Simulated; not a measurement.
# InTe: strain and displacement

```
CELL_PARAMETERS angstrom
3.61000 0.00000 0.00000
0.00000 3.61000 0.00000
0.00000 0.00000 3.61000
ATOMIC_POSITIONS crystal
In 0.00000 0.00000 0.00000
Te 0.50000 0.50000 0.50000
```

Atoms are numbered in the order listed.

The geometry is COD entry 1537671, unchecked; take it as a test cell.

No spin–orbit coupling, which matters for the heavy atoms here.

Level of theory: DFT, PBE, all-electron PAW with datasets made for the crystal, scalar-relativistic.

The runs use a Γ-centred 10×10×10 k mesh, Fermi–Dirac smearing of 0.05 eV, cutoff 260 eV (chosen by the program for this cell), no spin polarisation.

The unchanged cell is at 14.01 GPa, so energy changes include a term −P ΔV where the volume moves.

In a metal, stresses and small energies carry noise from the k mesh.

x, y and z are the Cartesian axes of the cell as listed; fractional coordinates follow a strain, and an engineering shear is twice the off-diagonal strain component.

Task: One change gave: energy change +2 meV/atom; stress change (xx, yy, zz, yz, xz, xy) 0.33, 0.33, -0.73, 0.00, 0.00, 0.00 GPa, compression positive. Which change was it?
A. z strained by +3 % at fixed volume
B. atom 1 (In) moved by (0.1414, 0.1414, 0.0000) Å
C. x and y strained by -3 %, z held

Result: A. For x and y strained by -3 %, z held: energy change +150 meV/atom; stress change (xx, yy, zz, yz, xz, xy) 6.90, 6.90, 6.21, 0.00, 0.00, 0.00 GPa, compression positive. For atom 1 (In) moved by (0.1414, 0.1414, 0.0000) Å: energy change +24 meV/atom; stress change (xx, yy, zz, yz, xz, xy) 0.74, 0.74, 1.32, 0.00, 0.00, 0.86 GPa, compression positive; change of the force on In1 (-0.360, -0.360, 0.000) eV/Å.

Task: What force constant does this one finite step give for In1 along its displacement (all its periodic images move with it)?

Result: k = −ΔF·u/|u|² = 2.55 eV/Å², so the force pulls the atom back.

Cost: 4 timed runs behind this (inputs of 2 atoms) needed 12 to 33 s of wall time each, on one thread of Arm Neoverse V1 (where recorded). Some hosts were shared with other jobs. The program was a development build.
